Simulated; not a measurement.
## MoPt under changes of volume

One of the cells (15.605 Å³/atom); the others are scaled copies at fixed shape and fractional positions:

```
Pt Mo
1.0
     2.82147    0.00000    0.00000
    -1.41074    2.44347    0.00000
     0.00000    0.00000    4.52709
Pt Mo
1 1
Direct
  0.33333 0.66667 0.50000
  0.66667 0.33333 0.00000
```

The cell comes from a database or a generator and needn't be the stable form of this composition.

* Program: an electronic-structure code
* Functional: PBEsol
* Potentials or basis: built-in PAW
* Cutoff: 420 eV (not typed: the program's choice for these potentials)
* k mesh: 11 × 11 × 6
* Occupations: fermi-dirac, width 0.05 eV
* Spin: no spin polarisation

| volume (Å³/atom) | energy over the lowest point (meV/atom) | pressure (GPa) |
| --- | --- | --- |
| 14.669 | 6.25 | 6.6 |
| 14.981 | 0.00 | 0.0 |
| 15.293 | 5.75 | -5.8 |
| 15.605 | 22.13 | -10.9 |
| 15.917 | 47.93 | -15.4 |
| 16.230 | ? | ? |
| 16.542 | 123.58 | -23.0 |

What does the run at 16.230 Å³/atom give?

Energy over the lowest point 82.08 meV/atom; pressure -19.5 GPa.

Worked out: A Birch-Murnaghan fit of order 3 (a polynomial in V^(-2/3)) to the other rows has its minimum at 14.98 Å³/atom with B0 = V·E''(V) = 296 GPa and B' = 4.9 at fixed shape and positions, which overstates the stiffness. It gives 82.13 meV/atom at 16.230 Å³/atom, against the run's 82.08, and -dE/dV = -19.5 GPa, against -19.5.

Energies are extrapolated to zero smearing.

Caveats: the PAW data sets come from PBE, with cores solved anew for the run's functional, which leaves a small shift of forces and pressure.

Timing: 7 timed runs behind this (PBEsol single point; inputs of 2 atoms) took 2.7 to 4.4 s of wall time each (median 3.1 s), on one thread of Intel Xeon at 2.3 GHz. Launch command: `dft run input.yaml --threads 1 --pin off --max-ram 3584MiB --backend cpu --events-out ev --progress --plain --runs-dir out`. The hosts were shared, so the times are rough. The program was a development build.
